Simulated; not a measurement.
## Energy landscape near a TePt structure

Method: DFT PBE, scalar-relativistic, plane waves, PAW.

Settings: cutoff 420 eV, Γ-centred mesh 12×12×12 on the computed 4-atom cell, Gaussian smearing of 0.10 eV; no spin polarisation.

Reference cell:

```
Te Pt
1.0
     1.98157    1.14406    6.66103
    -1.98157    1.14406    6.66103
     0.00000   -2.28812    6.66103
Te Pt
2 2
Direct
  0.59800 0.59800 0.59800
  0.40200 0.40200 0.40200
  0.87033 0.87033 0.87033
  0.12967 0.12967 0.12967
```

Each variant moves atoms of this cell by the vectors given, if any (Å), and then applies a symmetric strain (tensor components, Cartesian axes). The reference cell isn't relaxed at this level. Energies are per atom at zero smearing, counted from the lowest variant. Pressure is positive in compression.

1. strain (xx yy zz yz xz xy, %) -1.32 -1.32 4.68 0.00 0.00 0.00; moves: Te1 (0.000, 0.000, -0.032); Te2 (0.000, 0.000, 0.032); Pt3 (0.000, 0.000, 0.210); Pt4 (0.000, 0.000, -0.210)
2. strain (xx yy zz yz xz xy, %) 5.31 5.31 -0.69 0.00 0.00 0.00; moves: Te1 (0.000, 0.000, 0.095); Te2 (0.000, 0.000, -0.095); Pt3 (0.000, 0.000, 0.105); Pt4 (0.000, 0.000, -0.105)
3. strain (xx yy zz yz xz xy, %) -1.84 -1.84 7.16 0.00 0.00 0.00; moves: Te1 (0.000, 0.000, 0.008); Te2 (0.000, 0.000, -0.008); Pt3 (0.000, 0.000, 0.141); Pt4 (0.000, 0.000, -0.141)

```csv
variant,ΔE (meV/atom),P (GPa),largest force (eV/Å),space group
1,134.1,11.05,3.39,R-3m
2,0.0,-8.18,0.98,R-3m
3,7.4,5.45,2.26,R-3m
```

Spin–orbit coupling is left out, which can shift energies with elements as heavy as these.

Run times: 3 timed runs behind this (PBE single point; inputs of 4 atoms) took 27 to 32 s of wall time each, on one thread (processor not recorded). The program was a development build.
